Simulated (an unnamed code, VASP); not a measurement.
CoO, level by level in two programs

```
Co O
1.0
     0.00000    2.08799    2.08799
     2.08799    0.00000    2.08799
     2.08799    2.08799    0.00000
Co O
1 1
Direct
  0.00000 0.00000 0.00000
  0.50000 0.50000 0.50000
```

Change from the starting cell: volume scaled by 0.94.

Single points on this cell with VASP 6.6.1 and the unnamed code. Each row is one pair of runs. Alike in all rows: spin: collinear, ferromagnetic start; k mesh: 11 × 11 × 11; smearing: fermi-dirac, width 0.05 eV; VASP's potentials, cutoff: VASP PAW PBE potentials, release 64 (Co, O), 520 eV.

| level | unnamed code's potentials, cutoff | gap on the k mesh at the Fermi level (eV), VASP | gap on the k mesh at the Fermi level (eV), the unnamed code | pressure (GPa), VASP | pressure (GPa), the unnamed code | net moment per atom (μB), VASP | net moment per atom (μB), the unnamed code |
| --- | --- | --- | --- | --- | --- | --- | --- |
| PBE | PseudoDojo standard (PBE files) with unnamed-code NC, 1306 eV | none | none | 8.6 | 10.3 | 1.36 | 1.44 |
| PBE | unnamed-code PAW, 420 eV | none | none | 8.6 | 9.4 | 1.36 | 1.39 |
| PBEsol | unnamed-code PAW, 420 eV | ? | none | ? | -0.6 | ? | 1.41 |

Problem. Fill in what VASP gave in row 3.

Solution. gap on the k mesh at the Fermi level (eV): none; pressure (GPa): -1.2; net moment per atom (μB): 1.39.

A gap of «none» marks a metal or a gap that the smearing closes.

Caveats: a cell with one magnetic atom can't hold antiferromagnetic order, which such compounds often take (some rows); semilocal functionals often make such compounds metallic where correlation or magnetic order opens a gap, which also shifts bond lengths (some rows); the PAW data sets were made with another functional, which shifts forces and pressure a little (VASP); the pressure holds a Pulay correction of +0.8 GPa for the finite cutoff (unnamed code); the PAW data sets come from PBE, with cores solved anew for the run's functional, which leaves a small shift of forces and pressure (unnamed code).

Wall times: PBE single point in the unnamed code (2 runs), 4.7 to 6.1 s each on 1 to 2 threads; PBEsol single point in the unnamed code, 8.5 s on one thread. They ran on various AMD EPYC, Arm Neoverse and Intel Xeon processors. Each time covers all that its run computed. The hosts were shared, and the unnamed code was a development build.
